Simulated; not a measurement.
# Y$_{2}$C, one cell by several methods

```
Y C
1.0
     1.81242    1.04640    5.98800
    -1.81242    1.04640    5.98800
     0.00000   -2.09280    5.98800
Y C
2 1
Direct
  0.25793 0.25793 0.25793
  0.74207 0.74207 0.74207
  0.00000 0.00000 0.00000
```

Atoms are numbered in the order listed.

The conventional cell has a = 3.625 Å, b = 3.625 Å, c = 17.964 Å, α = 90.00°, β = 90.00°, γ = 120.00°. Y (atom 1) has 3 C at 2.49 Å as nearest neighbours. C (atom 3) has 6 Y at 2.49 Å as nearest neighbours.

The cell is COD entry 1531888, as deposited and not checked against the literature; nothing was relaxed.

Methods: DFT, PBE, PAW with the program's default frozen-core files, scalar-relativistic; DFT, PBE, all-electron LAPW, scalar-relativistic.

For PAW: a Γ-centred 11×11×11 k mesh, Fermi–Dirac smearing of 0.05 eV, cutoff 420 eV, no spin polarisation. LAPW targets a basis error of 1 meV/atom. The runs share mesh, smearing and spin set-up. Plane-wave (PAW) pressures include the program's estimate of the Pulay term.

Stress and pressure are positive in compression.

Levels count from the Fermi level.

PAW results:

```tsv
quantity	PAW
pressure (GPa)	-0.18
stress xx (GPa)	-0.75
stress zz (GPa)	0.97
force on Y1, z (eV/Å)	0.353
highest filled level at S0 (eV)	-1.322
lowest empty level at S0 (eV)	0.036
highest filled level at T (eV)	-0.514
lowest empty level at T (eV)	1.020
highest filled level at Γ (eV)	-1.244
lowest empty level at Γ (eV)	2.141
```

(1) What does all-electron LAPW give for the same quantities?

Answers

(1) 
| quantity | LAPW |
| --- | --- |
| pressure (GPa) | -0.17 |
| stress xx (GPa) | -0.74 |
| stress zz (GPa) | 0.98 |
| force on Y1, z (eV/Å) | 0.352 |
| highest filled level at S0 (eV) | -1.322 |
| lowest empty level at S0 (eV) | 0.037 |
| highest filled level at T (eV) | -0.514 |
| lowest empty level at T (eV) | 1.020 |
| highest filled level at Γ (eV) | -1.244 |
| lowest empty level at Γ (eV) | 2.141 |

Time and hardware: of two timed runs behind this (inputs of 3 atoms), the shorter needed 51 s of wall time and the longer 85 s, on one thread (processor not recorded). Launch command: `dft run input.yaml --threads 1 --pin off --max-ram 3072MiB --backend cpu --events-out ev --progress --plain --runs-dir out`. The program was a development build.
